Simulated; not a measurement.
Si on a C site in C

The calculation used DFT PBE+D3(BJ), scalar-relativistic, plane waves, PAW. Settings: 420 eV cutoff, 7×7×7 k-mesh, Gaussian smearing of 0.10 eV, no spin polarisation.

Host crystal, relaxed:

```cif
data_structure
_symmetry_space_group_name_H-M 'P 1'
_symmetry_Int_Tables_number 1
_cell_length_a 2.4647
_cell_length_b 2.4647
_cell_length_c 3.5674
_cell_angle_alpha 90.000
_cell_angle_beta 90.000
_cell_angle_gamma 120.000
_cell_volume 18.77
loop_
_atom_site_label
_atom_site_type_symbol
_atom_site_fract_x
_atom_site_fract_y
_atom_site_fract_z
_atom_site_occupancy
C1 C 0.33333 0.66667 0.00000 1
C2 C 0.66667 0.33333 0.00000 1
```

Supercell of 18 atoms, rows in host cell vectors: 1 -1 1; 1 2 1; -2 -1 1. Atoms relax at the host's cell, keeping the symmetry that the supercell leaves at the site. The cell is small, so energies carry finite-size errors of tenths of an eV. The host is a metal.

Defect: Si on a C site at (0.333, 0.667, 0.000) of the host cell, charge 0.

Problem. Give the relaxed supercell.

Solution.
```xyz
18
Lattice="3.6971 -2.1345 3.5674 0.0000 4.2691 3.5674 -3.6971 -2.1345 3.5674" Properties=species:S:1:pos:R:3 pbc="T T T"
Si   -1.2324   -0.7115    4.5491
C     1.2275   -0.6850    7.0787
C     1.2578   -0.7205    3.5113
C    -0.0254   -2.8551    7.0787
C     0.0049    1.4495    3.5113
C     0.0205    1.4055    7.0787
C     2.4647    1.4230    6.8839
C    -1.2324   -0.7115    6.9746
C    -2.4853    1.4055    7.0787
C     0.1215   -1.4931    3.7705
C    -1.2324    0.8518    3.7705
C     2.4647   -1.4242    3.3433
C    -2.5862   -1.4931    3.7705
C     1.2257    0.7077    3.5106
C     1.2334    0.7121    6.9108
C    -0.0011    2.8466    3.3433
C     0.0067   -1.4269    7.0780
C    -1.2324    0.7192    7.0780
```
Around the defect: 3 C at 1.75 Å. The run ended with a moment of 0.00 μB (no spin polarisation).

This form isn't the element's structure at ambient conditions.

Wall times with 18 atoms in the input, where recorded: PBE+D3(BJ) single point, 6 s on 4 threads of Arm Neoverse V2; PBE+D3(BJ) relaxation, 2.4 min on 4 threads of Intel Xeon Platinum 8124M (Skylake/Cascade Lake). Launch command of the longer: `dft run input.yaml --threads 4 --pin off --max-ram 10240MiB --backend cpu --events-out ev --progress --plain --runs-dir out`. Each time covers all that its run computed. The machines were shared with other jobs. The program was a development build.
